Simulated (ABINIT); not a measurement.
Set up this calculation in ABINIT 10.8.3 (patched build), as the native input.

```
Task                : equation of state
Functional          : LDA
Potentials or basis : JTH PAW LDA v2.0
Cutoff              : 626 eV
k mesh              : 6 × 6 × 6
Occupations         : fermi-dirac, width 0.05 eV
Spin                : no spin polarisation
Fine-grid cutoff    : 1224.51 eV
```

ZnSO4:

```
CELL_PARAMETERS angstrom
0.00000 3.87280 3.87280
3.87280 0.00000 3.87280
3.87280 3.87280 0.00000
ATOMIC_POSITIONS crystal
Zn 0.75000 0.75000 0.75000
S 0.00000 0.00000 0.00000
O 0.32488 0.89171 0.89171
O 0.89171 0.32488 0.89171
O 0.89171 0.89171 0.89171
O 0.89171 0.89171 0.32488
```

The cell comes from a database or a generator and needn't be the stable form of this composition.

The input as run:

run.abi

```
ndtset 7
getwfk -1
scalecart1 3*0.9795861087
scalecart2 3*0.9864848297
scalecart3 3*0.9932883884
scalecart4 3*1.0000000000
scalecart5 3*1.0066227096
scalecart6 3*1.0131594038
scalecart7 3*1.0196128224

pp_dirpath "./"
pseudos "Zn.LDA_PW-JTH.xml, S.LDA_PW-JTH.xml, O.LDA_PW-JTH.xml"

acell 3*1.0 Angstrom
rprim
     0.0000000000     3.8728039823     3.8728039823
     3.8728039823     0.0000000000     3.8728039823
     3.8728039823     3.8728039823     0.0000000000
ntypat 3
znucl 30 16 8
natom 6
typat 1 2 3 3 3 3
xred
     0.7500000000     0.7500000000     0.7500000000
     0.0000000000     0.0000000000     0.0000000000
     0.3248795800     0.8917068067     0.8917068067
     0.8917068067     0.3248795800     0.8917068067
     0.8917068067     0.8917068067     0.8917068067
     0.8917068067     0.8917068067     0.3248795800

ecut 625.861884 eV
pawecutdg 45.0
pawovlp -1

kptopt 1
ngkpt 6 6 6
nshiftk 1
shiftk 0.0 0.0 0.0

ixc 7

nband 26
occopt 3
tsmear 0.05 eV

nstep 100
tolvrs 1.0e-9

iomode 3
prtwf 1
prtden 0
prteig 0
prtebands 0
enunit 2
```

Potentials or basis: JTH PAW LDA v2.0.

Launch:

```sh
$ abinit run.abi > log 2>&1
```

Results of the run:

```
Equilibrium volume                        : 19.39 Å³/atom
Bulk modulus at fixed shape and positions : 113 GPa
Pressure derivative of the bulk modulus   : 4.4
```

Caveat: the atomic spheres overlap; pressures at fixed basis lie under the slope of the energies; the cell was scaled at fixed shape and fractional positions, which overstates the stiffness of a crystal with free parameters, most of all of layers and chains.

Wall time 30 min on 1 thread of AMD EPYC 7R43 64-Core Processor (Zen 3), with other jobs on the host, peak memory 0.18 GiB.
